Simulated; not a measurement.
An 8-atom cell of InBi2S4Cl (C2/m) from a materials database at its r2SCAN+rVV10 geometry, run in a PAW code at 2 levels of theory. Non-magnetic throughout; all numbers are computed.

The PBE+SOC input:
```yaml
crystal:
  lattice:
    - [6.1904925057, -1.9537469303, 0.0274428849]
    - [6.1904925057, 1.9537469303, 0.0274428849]
    - [-3.6124587134, 0.0, 7.6601551826]
  atoms:
    - { symbol: In, position: [0.0, 0.0, 0.0] }
    - { symbol: Bi, position: [0.7965055893, 0.7965055893, 0.2767290408] }
    - { symbol: Bi, position: [0.2034944107, 0.2034944107, 0.7232709592] }
    - { symbol: S, position: [0.1622378672, 0.1622378672, 0.3180245151] }
    - { symbol: S, position: [0.3748691071, 0.3748691071, 0.0548244122] }
    - { symbol: S, position: [0.8377621328, 0.8377621328, 0.6819754849] }
    - { symbol: S, position: [0.6251308929, 0.6251308929, 0.9451755878] }
    - { symbol: Cl, position: [0.5, 0.5, 0.5] }
kpoints:
  mp_grid: { grid: [8, 8, 4] }
  band_path:
    path:
      - [0.0, 0.0, 0.0]
      - [-0.2803127152, 0.2803127152, 0.0]
      - [-0.7196872848, -0.2803127152, 0.0]
      - [-0.5, -0.5, 0.0]
      - [-0.5, -0.5, 0.5]
      - [-0.7384110601, -0.2615889399, 0.5]
      - [-0.2615889399, 0.2615889399, 0.5]
      - [0.0, 0.0, 0.5]
      - [-0.5, 0.0, 0.5]
      - [-0.125, 0.125, -0.5]
      - [0.179688, 0.179688, -0.398438]
      - [0.125, 0.125, -0.25]
    npoints: 1
hamiltonian:
  xc: pbe
scf:
  occupations: { method: fixed }
  n_extra_bands: 12
magnetization:
  noncollinear: true
  spin_orbit: true
output:
  forces: true
  stress: true
  eigenvalues: true
  write_density: true
  write_potential: true
  elf: true
  volumetric_format: npy
```

Main results, then, where recorded, the levels near the gap in eV from the Fermi energy (columns number the bands from 0), one row a point of the path (Γ, C, C₂, Y₂, M₂, D, D₂, A, L₂, D₂–A (0.52), (0.180, 0.180, -0.398), (1/8, 1/8, -1/4)):
```
Crystal: 8 atoms, lattice volume = 185.681 Å³
Symmetry: 4 space group operations + 4 with time reversal
Magnetic group: BNS 12.59 (UNI 66)
```
```
Basis set: ecut = 420 eV, 3643 PW (Γ)
k-points: 78 of 256
SCF 1 converged in 10 iterations: F = -35167.969491 eV  dr2 = 7.29e-9
Free energy (F): -35167.969491 eV
Fermi energy:    7.426208 eV
--- Forces (eV/Å), atoms counted from 1 ---
  atom   1  In      0.00000      0.00000      0.00000
  atom   2  Bi      0.10873      0.00000      0.02180
  atom   3  Bi    -0.10873      0.00000    -0.02180
  atom   4  S     -0.10364      0.00000      0.11416
  atom   5  S     -0.04198      0.00000      0.08032
  atom   6  S       0.10364      0.00000    -0.11416
  atom   7  S       0.04198      0.00000    -0.08032
  atom   8  Cl      0.00000      0.00000      0.00000
--- Stress (GPa, compression-positive) ---
        2.822708       0.000000      -0.000710
        0.000000       2.816702       0.000000
       -0.000711       0.000000       2.748340
  P = ⅓ Tr σ = 2.7959 GPa (27.959 kbar)
```

PBE+SOC gives an indirect gap of 1.40 eV, from D₂–A (0.52 of the way from D₂) to k = (0.180, 0.180, -0.398); the least direct gap is 1.47 eV at k = (0.180, 0.180, -0.398).

Question: In the first input these blocks are replaced (the band path and keys that only write files left aside):
```yaml
kpoints:
  mp_grid: { grid: [4, 4, 2] }
hamiltonian:
  xc: hse06
scf:
  occupations: { method: fixed }
  n_extra_bands: 6
```
(magnetization left out)
What comes out?

Answer:
```
Basis set: ecut = 420 eV, 3643 PW (Γ)
k-points: 14 of 32
SCF 1 stopped early in 4 iterations: F = -35082.880499 eV  dr2 = 1.68e-4
Exchange kernel: α = 0.2500, screened, ω = 0.2079 Å⁻¹, Wigner–Seitz truncation, v(0) = 1039.4395 eV·Å³, q-mesh 4×4×2
SCF 2 stopped early in 7 iterations: F = -35097.043577 eV  dr2 = 5.66e-6
hybrid outer 1: dexx = +2.843e-2 eV, tail = 5.82e-5 eV
SCF 3 converged in 6 iterations: F = -35097.042776 eV  dr2 = 3.72e-10
hybrid outer 2: dexx = +1.044e-6 eV, tail = 1.35e-8 eV, Δε = 2.13e-3 eV, ΔF = 1.98e-3 eV/Å
Free energy (F): -35097.042776 eV
Fermi energy:    6.910331 eV
--- Forces (eV/Å), atoms counted from 1 ---
  atom   1  In      0.00000      0.00000      0.00000
  atom   2  Bi    -0.17467      0.00000    -0.10057
  atom   3  Bi      0.17467      0.00000      0.10057
  atom   4  S       0.18882      0.00000    -0.09661
  atom   5  S     -0.01376      0.00000    -0.16147
  atom   6  S     -0.18882      0.00000      0.09661
  atom   7  S       0.01376      0.00000      0.16147
  atom   8  Cl      0.00000      0.00000      0.00000
--- Stress (GPa, compression-positive) ---
        0.268084       0.000000      -0.202313
        0.000000       0.211075       0.000000
       -0.202313       0.000000       0.032645
  P = ⅓ Tr σ = 0.1706 GPa (1.706 kbar)
```
```tsv
band_33	band_34	band_35	band_36	band_37	band_38	band_39
-0.966	-0.816	-0.769	0.000	2.963	3.333	4.511
-0.980	-0.864	-0.794	-0.662	2.887	3.727	4.006
-0.980	-0.864	-0.794	-0.662	2.887	3.727	4.006
-0.508	-0.393	-0.299	-0.173	2.745	3.837	3.838
-0.800	-0.353	-0.333	-0.250	2.911	3.046	3.802
-1.427	-1.183	-0.740	-0.426	3.282	4.062	4.503
-1.427	-1.183	-0.740	-0.426	3.282	4.062	4.503
-0.740	-0.643	-0.475	-0.095	2.716	3.044	3.868
-0.908	-0.731	-0.569	-0.274	3.488	3.927	4.069
-0.879	-0.363	-0.072	-0.011	3.382	3.384	4.464
-0.695	-0.671	-0.264	-0.072	2.339	3.419	4.061
-0.871	-0.814	-0.414	-0.018	2.498	3.586	4.238
```
HSE06 gives an indirect gap of 2.34 eV, from Γ to k = (0.180, 0.180, -0.398); the least direct gap is 2.41 eV at k = (0.180, 0.180, -0.398). The mean stress, +0.2 GPa, is small, and the program warns that its thresholds are loose for a hybrid's stress.

Small level splittings and stresses of the hybrids carry the error of their coarser meshes.

Totals of different functionals, or with and without spin-orbit coupling, can't be compared.

Only the levels marked +SOC include spin-orbit coupling.

Run times: 5 timed runs behind this (inputs of 8 atoms) took 21 s to 3.3 min of wall time each (median 2.5 min), on 4 threads of Arm Neoverse V1. For example: PBE band structure, 21 s; HSE06 single point, 3.1 min; r2SCAN+rVV10 relaxation, 3.3 min. Launch command: `dft run input.yaml --threads 4 --pin off --max-ram 5529MiB --backend cpu --events-out ev --progress --plain --runs-dir out`. The times give a sense of scale, and aren't a controlled comparison. The hosts were shared with other jobs. The program was a development build.
